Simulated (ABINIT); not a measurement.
Crystal: Sn2Pt.

```
CELL_PARAMETERS angstrom
0.00000 3.21250 3.21250
3.21250 0.00000 3.21250
3.21250 3.21250 0.00000
ATOMIC_POSITIONS crystal
Pt 0.00000 0.00000 0.00000
Sn 0.75000 0.75000 0.75000
Sn 0.25000 0.25000 0.25000
```

Base run:

```yaml
Program: ABINIT 10.8.3 (patched build)
Functional: r2SCAN
Potentials_or_basis: JTH PAW PBE v2.0
Cutoff: 707 eV
k_mesh: 7 × 7 × 7
Occupations: fermi-dirac, width 0.05 eV
Spin: no spin polarisation
```

Its results: band gap on the k mesh none (metal or under the smearing width); pressure 3.1 GPa.

Task: After a change of settings the same cell gave: band gap on the k mesh none (metal or under the smearing width); pressure 7.7 GPa. Which change was it?
A. functional from r2SCAN to PW91
B. functional from r2SCAN to WC
C. functional from r2SCAN to revPBE
D. functional from r2SCAN to PBEsol; potentials or basis from JTH PAW PBE v2.0 to PseudoDojo NC SR PBEsol v0.4.1 standard; cutoff from 707 eV to 1143 eV; valence electrons from 38 to 46

Result: C.

Caveats: the PAW data sets were made with another functional, which shifts forces and pressure a little.

Runs at the PBE level aren't shown here.

Run times: 11 timed runs behind this (inputs of 3 atoms) took 79 s to 3.8 min of wall time each (median 1.9 min), on one thread of Arm Neoverse V1 or Arm Neoverse V2. Among them: PW91 single point, 95 s; WC single point, 2.1 min; RPBE single point, 2.1 min; r2SCAN single point, 3.8 min. Each time covers all that its run computed. The hosts were shared with other jobs.
